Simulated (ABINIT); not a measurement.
**YN: single point with PBE**

Crystal: YN.

```xyz
2
Lattice="0.0000 2.6480 2.6480 2.6480 0.0000 2.6480 2.6480 2.6480 0.0000" Properties=species:S:1:pos:R:3 pbc="T T T"
Y     0.0000    0.0000    0.0000
N     1.3240    1.3240    1.3240
```

The cell comes from a database or a generator and needn't be the stable form of this composition.

```
Program             : ABINIT 10.8.3 (patched build)
Task                : single point
Functional          : PBE
Potentials or basis : PseudoDojo NC SR PBE v0.4.1 standard
Cutoff              : 952 eV
k mesh              : 7 × 7 × 7
Occupations         : fermi-dirac, width 0.05 eV
Spin                : no spin polarisation
```

| Property | Result |
| --- | --- |
| Pressure | -1.5 GPa |
| Band gap on the k mesh | 2.16 eV, indirect (least direct gap 2.40 eV) |
| Valence electrons inside the program's atomic spheres | Y 7.53; N 5.05 |

Levels at points of the mesh, in eV from the valence-band top:
```csv
k point,band 6,band 7,band 8,band 9,band 10,band 11
"(0.00, 0.00, 0.00)",-1.39,-1.39,-1.39,2.16,5.53,5.53
```

Run time: 13 s on 4 MPI ranks on Arm Neoverse N1, on a shared host, peak memory 0.28 GiB a rank.

Caveat: an odd mesh through Γ misses points on the zone boundary, where band edges often lie.
